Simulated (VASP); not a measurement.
# Settings for SnSe₂: layer in an electric field

SnSe₂, sheet, 6 atoms in the cell. LDA; PAW potentials Sn_d, Se (LDA set). VASP 6.6.1.

Wanted: polarisability along the normal within 2 %.

Starting cell: layer relaxed first with the same functional; Layers: 2.

POSCAR of the starting run:
```
SnSe2
1.0
    3.7728328602      0.0000000000      0.0000000000
    5.6592492903      3.2673691012      0.0000000000
    0.0000000000      0.0000000000     23.2163247063
Sn Se
2 4
Direct
    0.0000000000      0.0000000000      0.3695803906
    0.5000000000      0.0000000000      0.6304196094
    0.0000000000      0.3333333333      0.4376488026
    0.0000000000      0.6666666667      0.3015119787
    0.5000000000      0.3333333333      0.6984880213
    0.5000000000      0.6666666667      0.5623511974
```

The series start from field step (eV/A): 0.05; vacuum (Å): 14; Cutoff ENCUT (eV): 310; k spacing (1/Å): 0.25; PREC: Accurate; ALGO: Normal. Each series keeps the choices made before it, and each single choice may use up half of a tolerance. Times cover all steps of a run.

## Field step (eV/A)

| Field step (eV/A) | Polarisability along the normal (Å³ per cell) |
|---|---|
| 0.3 | 10.68 |
| 0.2 | 10.67 |
| 0.1 | 10.67 |
| 0.05 (reference) | 10.65 |

## Vacuum (Å)

| Vacuum (Å) | Polarisability along the normal (Å³ per cell) | Time (s) |
|---|---|---|
| 8 | 10.65 | 196 |
| 11 | 10.67 | 356 |
| 14 | 10.68 | 412 |
| 24 (reference) | 10.68 | 809 |

## Cutoff ENCUT (eV)

| Cutoff ENCUT (eV) | Polarisability along the normal (Å³ per cell) | Time (s) |
|---|---|---|
| 240 | 10.65 | 152 |
| 280 | 10.65 | 167 |
| 310 | 10.65 | 196 |
| 430 (reference) | 10.65 | 396 |

## k spacing (1/Å)

| k spacing (1/Å) | Polarisability along the normal (Å³ per cell) | Time (s) |
|---|---|---|
| 0.7 | 10.67 | 44 |
| 0.45 | 10.66 | 87 |
| 0.25 | 10.65 | 152 |
| 0.16 (reference) | 10.65 | 401 |

## PREC

| PREC | Polarisability along the normal (Å³ per cell) | Time (s) |
|---|---|---|
| Accurate | 10.67 | 44 |
| Normal | 10.67 | 22 |

## ALGO

| ALGO | Polarisability along the normal (Å³ per cell) | Time (s) |
|---|---|---|
| Normal | 10.67 | 22 |
| Fast | 10.67 | 22 |
| All | 10.67 | 26 |

## Question

The rows run from the loosest to the tightest (no order: PREC, ALGO). For each series: choose the loosest value from which every tighter one stays within half of the tolerance; where there is no order, keep the first row unless others stay within half of the tolerance and take at least 30 % less time, and then take the fastest.

## Answer

- field step (eV/A): 0.3
- vacuum (Å): 8
- Cutoff ENCUT (eV): 240
- k spacing (1/Å): 0.7
- PREC: Normal
- ALGO: Normal

## All choices together

| Input | Polarisability along the normal (Å³ per cell) | Time (s) |
|---|---|---|
| chosen settings | 10.67 | 22 |
| reference settings throughout | 10.66 | 3578 |

The tolerance is met.

## The input

INCAR.step1:
```
ALGO = Normal
AMIN = 0.01
DIPOL = 0.5 0.5 0.5
EDIFF = 1E-7
EFIELD = -0.3
ENCUT = 240
GGA = CA
IDIPOL = 3
ISMEAR = 0
KPAR = 4
LASPH = T
LCHARG = F
LDIPOL = T
LREAL = F
LWAVE = F
NELM = 150
PREC = Normal
SIGMA = 0.02
```

INCAR.step2, as INCAR.step1 but for:
```
- EFIELD = -0.3
```

INCAR.step3 changes the same tag again: EFIELD = 0.3.

KPOINTS:
```
Automatic mesh
0
Gamma
  5 3 1
  0 0 0
```

POSCAR:
```
SnSe2
1.0
    3.7728328602      0.0000000000      0.0000000000
    5.6592492903      3.2673691012      0.0000000000
    0.0000000000      0.0000000000     17.2163247063
Sn Se
2 4
Direct
    0.0000000000      0.0000000000      0.3241283171
    0.5000000000      0.0000000000      0.6758716829
    0.0000000000      0.3333333333      0.4159190088
    0.0000000000      0.6666666667      0.2323376254
    0.5000000000      0.3333333333      0.7676623746
    0.5000000000      0.6666666667      0.5840809912
```

Commands (each step's output is kept before the next begins):
```
cat potpaw_LDA.64/Sn_d/POTCAR potpaw_LDA.64/Se/POTCAR > POTCAR
cp INCAR.step1 INCAR
mpirun -np 4 vasp_std > vasp.out
rm WAVECAR CHG
cp INCAR.step2 INCAR
mpirun -np 4 vasp_std > vasp.out
rm WAVECAR CHG
cp INCAR.step3 INCAR
mpirun -np 4 vasp_std > vasp.out
```

Limits: The ions are held, so this is the electronic part of the response; the two layers are stacked at a typed spacing and shift, which needn't be a natural stacking, and only the single layer was relaxed.

The chosen input took VASP 6.6.1 22 s on 4 cores (Intel Xeon Platinum 8488C (Sapphire Rapids)), a shared host.
